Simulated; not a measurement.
# Relaxation: CsCeHgSe3

The command:

```bash
dft run input.yaml --threads 2 --pin off --max-ram 2560MiB --backend cpu --events-out ev --progress --plain --runs-dir out
```

Input:

```yaml
crystal:
  lattice:
    - [4.391727, 0.0, 0.0]
    - [2.195863, -7.918649, 0.0]
    - [0.0, 0.0, -11.367921]
  atoms:
    - { symbol: Hg, position: [0.45588, 0.08824, 0.75] }
    - { symbol: Hg, position: [0.54412, 0.91176, 0.25] }
    - { symbol: Ce, position: [0.0, 0.0, 0.0] }
    - { symbol: Ce, position: [0.0, 0.0, 0.5] }
    - { symbol: Cs, position: [0.74296, 0.51408, 0.75] }
    - { symbol: Cs, position: [0.25704, 0.48592, 0.25] }
    - { symbol: Se, position: [0.37457, 0.25086, 0.94952] }
    - { symbol: Se, position: [0.62543, 0.74914, 0.44952] }
    - { symbol: Se, position: [0.62543, 0.74914, 0.05048] }
    - { symbol: Se, position: [0.37457, 0.25086, 0.55048] }
    - { symbol: Se, position: [0.06201, 0.87598, 0.75] }
    - { symbol: Se, position: [0.93799, 0.12402, 0.25] }
kpoints:
  mp_grid: { grid: [5, 5, 2], shift: [0, 0, 0] }
magnetization:
  spin_polarized: false
scf:
  occupations: { method: fermi_dirac }
  lower_state_search: "off"
hamiltonian:
  pseudopotentials: { kind: paw }
  xc: pbe
basis:
  ecutwfc: 420
  fft_grid_basis: typed
relax:
  max_steps: 40
  cell: { p_target: 0.0 }
output:
  forces: true
  stress: true
  eigenvalues: true
  populations: true
  elf: true
  write_potential: true
  volumetric_format: npy
  dos:
    e_range: [-12, 8]
    de: 0.05
    projected: { site_lists: { Ce: [Ce], Cs: [Cs], Hg: [Hg], Se: [Se] } }
  bader: false
checkpoint:
  read: saved_state
```

Origin of the cell: a database entry, scaled a little.

The smearing width isn't typed, so it takes its default of 0.1 eV.

The saved state is a converged single point of the same cell.

Steps («new basis» is an SCF on plane waves selected anew at the same cell):

| step | ΔF (meV/atom) | max force component (eV/Å) | P (GPa) | volume (Å³) | SCF iterations | step was |
| --- | --- | --- | --- | --- | --- | --- |
| 1 | 0.0 | 0.240 | 0.95 | 395.34 | 9 | accepted |
| 2 | -4.9 | 0.155 | 0.35 | 405.44 | 10 | accepted |
| 3 | -6.8 | 0.032 | 0.00 | 411.58 | 9 | accepted |
| 4 | -7.0 | 0.007 | -0.01 | 413.58 | 9 | accepted |
| 5 | -7.1 | 0.009 | 0.00 | 413.96 | 10 | accepted |
| 6 | -7.2 | 0.009 | -0.01 | 413.96 | 11 | new basis |

Before:

Space group Cmcm (No. 63); the run's cell has a = 4.392 Å, b = 8.217 Å, c = 11.368 Å, α = 90.00°, β = 90.00°, γ = 74.50°. Shortest distances: Hg–Se 2.61 Å, Ce–Se 3.01 Å.

The relaxed structure.

Space group Cmcm (No. 63); the run's cell has a = 4.455 Å, b = 8.459 Å, c = 11.386 Å, α = 90.00°, β = 90.00°, γ = 74.73°. Shortest distances: Hg–Se 2.65 Å, Ce–Se 3.01 Å.

```xyz
12
Lattice="4.4552 0.0000 0.0000 2.2276 -8.1609 0.0000 0.0000 0.0000 -11.3856" Properties=species:S:1:pos:R:3 pbc="T T T"
Hg    2.2276   -0.6307   -8.5392
Hg    4.4552   -7.5302   -2.8464
Ce    0.0000    0.0000    0.0000
Ce    0.0000    0.0000   -5.6928
Cs    4.4552   -4.1404   -8.5392
Cs    2.2276   -4.0205   -2.8464
Se    2.2276   -1.9448  -10.8409
Se    4.4552   -6.2161   -5.1480
Se    4.4552   -6.2161   -0.5448
Se    2.2276   -1.9448   -6.2376
Se    2.2276   -7.1271   -8.5392
Se    4.4552   -1.0338   -2.8464
```

```
Free energy lowered by  : 7.2 meV/atom
Volume change           : 4.71 %
Final pressure          : -0.01 GPa
Relaxation steps listed : 6
```

Caveats: f shells without a U or exact exchange are poorly placed; no spin polarisation, so a magnetic state may lie lower; no spin-orbit coupling, though heavy elements are present; the relaxation held the start's symmetry, so the end may be a saddle point.

It ran for 4.3 min on 2 threads of Arm Neoverse V1 (shared host), peak memory 1.2 GiB, from a saved density.
